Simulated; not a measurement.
# Calculation log, TlBiS$_{2}$ (R-3m) (phonons)

Level of theory: PBEsol, PAW on the program's default frozen-core files (fitted under PBE), scalar-relativistic.

The cell comes from a PAW relaxation under the same functional.

Command line:

```sh
dft run input.yaml --threads 1 --pin off --max-ram 3072MiB --backend cpu --events-out ev --progress --plain --runs-dir out
```

Input file:

```yaml
crystal:
  lattice:
    - [2.04247861524, 1.17922557832, 7.23116044717]
    - [-2.04247861524, 1.17922557832, 7.23116044717]
    - [0.0, -2.35845115665, 7.23116044717]
  atoms:
    - { symbol: Tl, position: [0.5, 0.5, 0.5] }
    - { symbol: Bi, position: [0.0, 0.0, 0.0] }
    - { symbol: S, position: [0.261252855178, 0.261252855178, 0.261252855178] }
    - { symbol: S, position: [0.738747144822, 0.738747144822, 0.738747144822] }
kpoints:
  mp_grid: { grid: [8, 8, 8] }
scf:
  occupations: { method: fixed }
hamiltonian:
  xc: pbesol
  pseudopotentials: { kind: paw }
phonons:
  supercell: [1, 1, 1]
```

The program printed:

```
Warning: RAYON_NUM_THREADS=1 ignored (pool sized by the plan → 1); use --threads N
Engine: dft, x86_64-unknown-linux-gnu
Pseudopotentials: kind: paw
Pseudopotential: Tl, paw, valence charge 13, recommended cutoff 420 eV (normal), Tl.paw
Pseudopotential: Bi, paw, valence charge 15, recommended cutoff 420 eV (normal), Bi.paw
Pseudopotential: S, paw, valence charge 6, recommended cutoff 420 eV (normal), S.paw
Functional definition: PBEsol
  exchange = pbesol_x
  correlation = pbesol_c
Crystal: 4 atoms, lattice volume = 104.499 Å³
Basis set: ecut = 420 eV, 2029 PW (Γ), exchange–correlation on 108×108×108 points (8 copies of the dense FFT grid, shifted against one another)
Bands: 24, of which v1, the nominal top of the filled ones, is band 20 counted from 1 (19 counted from 0)
Symmetry: 12 space group operations
k-points: 65 of 512
Non-local potential: Tl, projectors of the file, l = 0: 2, l = 1: 2, l = 2: 2, l = 3: 1
Non-local potential: Bi, projectors of the file, l = 0: 2, l = 1: 2, l = 2: 2, l = 3: 2
Non-local potential: S, projectors of the file, l = 0: 2, l = 1: 2, l = 2: 2
[... 65 lines left out ...]
Internal energy: -25309.168210 eV  (E = F + TS)
E sigma→0 (E₀):  -25309.168210 eV
Fermi energy:    8.240761 eV
--- Per-component energies (eV) ---
  E_band       = -124.235720
  E_kinetic    = 845.584463
  E_local      = -2779.391792  (includes V_loc(G=0)·N_el)
  E_nonlocal   = 941.852231
  E_hartree    = 948.650380
  E_xc         = -572.346857
  E_vxc        = -461.936778  (∫ρ·V_xc dr)
  E_paw        = -21692.962251  (= ΣΔE_a)
  E_vpaw       = -567.644161  (= ΣTr[D̂ρ^β])
  E_aug_tail   = -0.000423  (compensation charges beyond the density's cutoff)
  E_ewald      = -3000.805878
  E_core_change = 0.251916  (= ΣΔE_core)
  E_smearing   = -0.000000  (= −TS)
  E_closure    = 0.000000  (closes the sum)
  Σ components = -25309.168210   (vs F -25309.168210, Δ=0.00e0)
--- Forces (eV/Å), atoms counted from 1 ---
  atom   1  Tl    -0.00000000     0.00000000     0.00000000
  atom   2  Bi     0.00000000     0.00000000    -0.00000000
  atom   3  S     -0.00000000    -0.00000000     0.00027221
  atom   4  S      0.00000000     0.00000000    -0.00027221
  max |Σ_I F_I| component: 1.05e-30 eV/Å
--- Phonons: 4 displaced members + reference (amplitude 0.0025 Å, Σ member SCF iterations 25) ---
  symmetry images taken by strict's conditions (phonons.symmetry_images: auto; settled by no image being taken that strict refuses)
  ASR residual: 1.056e-4 → 0.000e0 eV/Å²; symmetrization residual: 1.217e-4 eV/Å²
  largest component of a force at the reference: 2.7e-4 eV/Å
  ASR residual per site (eV/Å²): 7.52e-5 1.02e-4 1.06e-4 1.06e-4
  Γ frequencies (cm⁻¹): 0.00 0.00 0.00 43.62 43.62 57.90 95.11 95.11 166.11 210.31 210.31 236.74
  density of states and harmonic sums: on the 18×18×18 q-mesh, interpolated from the force constants of a 1×1×1 supercell (no non-analytic term)
  largest difference from the sums on the solved wave vectors: F 7.02e-1 eV, S 9.60e-4 and C_V 2.58e-4 eV/K
```

Self-consistency was reached.

### Zone-centre phonons

Harmonic phonons of a crystal by Kohn-Sham DFT at the given cell, standard atomic masses, acoustic sum rule imposed; negative wavenumbers are unstable modes; optical zone-centre levels upwards with Mulliken labels, activity, and the element with most of the kinetic energy.

| Item | Value |
| --- | --- |
| Point group | -3m |

```
number  phonon wavenumber (cm⁻¹)  label  infrared  raman  lead element
     1                      43.6     Eu       yes     no            Tl
     2                      57.9    A2u       yes     no            Tl
     3                      95.1     Eu       yes     no             S
     4                     166.1    A2u       yes     no             S
     5                     210.3     Eg        no    yes             S
     6                     236.7    A1g        no    yes             S
```

Caveats: frozen-core PAW files fitted under PBE, their cores solved anew for the functional of the run; no spin-orbit coupling on heavy atoms; zone-boundary modes aren't tested; the gap is tiny at this level, and band order or a closed gap can change these values; no LO-TO term at the zone centre.

Time and hardware: 110 s on 1 thread of Intel(R) Xeon(R) Platinum 8259CL CPU @ 2.50GHz (Skylake/Cascade Lake) (shared host), peak memory 0.75 GiB.
